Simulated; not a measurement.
# CuPd: enthalpy against pressure

CuPd, Pm-3m, a = 2.961 Å. The structure is a COD entry; whether it is the stable form wasn't checked. The program: PBEsol, PAW, 420 eV, Γ-centred 14×14×14 mesh on 2 atoms, Gaussian smearing 0.10 eV; no spin polarisation. Cell and atoms are relaxed at each pressure, and no other structure is tried, so the rows at high pressure may lie past a change of phase. y is the enthalpy over the state at zero pressure; there V0 = 12.986 Å³/atom. The pressures are the targets, met within 0.06 GPa.

| P (GPa) | y (eV/atom) |
| --- | --- |
| -2.0 | -0.1630 |
| 0.0 | 0.0000 |
| 2.0 | 0.1613 |
| 5.0 | ? |
| 10.0 | 0.7908 |
| 20.0 | 1.5484 |
| 40.0 | 2.9889 |

Problem. Fit y = c1 P + c2 P² + c3 P³ to the other rows, say what c1 and c2 mean, and predict the missing value.

Solution. Least squares on the rows shown. y = 0.080998 P − 0.00020120 P² + 1.1082×10⁻⁶ P³. Since dH/dP = V, c1 is V0: 0.080998 eV/GPa × 160.2 = 12.976 Å³ against 12.986; c2 = −V0/(2B0) gives B0 = 201 GPa, where a Birch–Murnaghan fit to the volumes of the same runs (not shown) gives 184 GPa: a cubic over this range folds the higher terms into c2. At P = 5.0 the fit asked for gives 0.4001 eV/atom. The run gave 0.4001 eV/atom, the same to the digits shown.

Timing: 7 of the runs behind this (inputs of 2 atoms) needed 8.8 to 14 s of wall time each (median 9.4 s), on one thread of Arm Neoverse V1 or Arm Neoverse V2. Among them: PBEsol cell relaxation, 14 s. The hosts were shared, and the program was a development build.
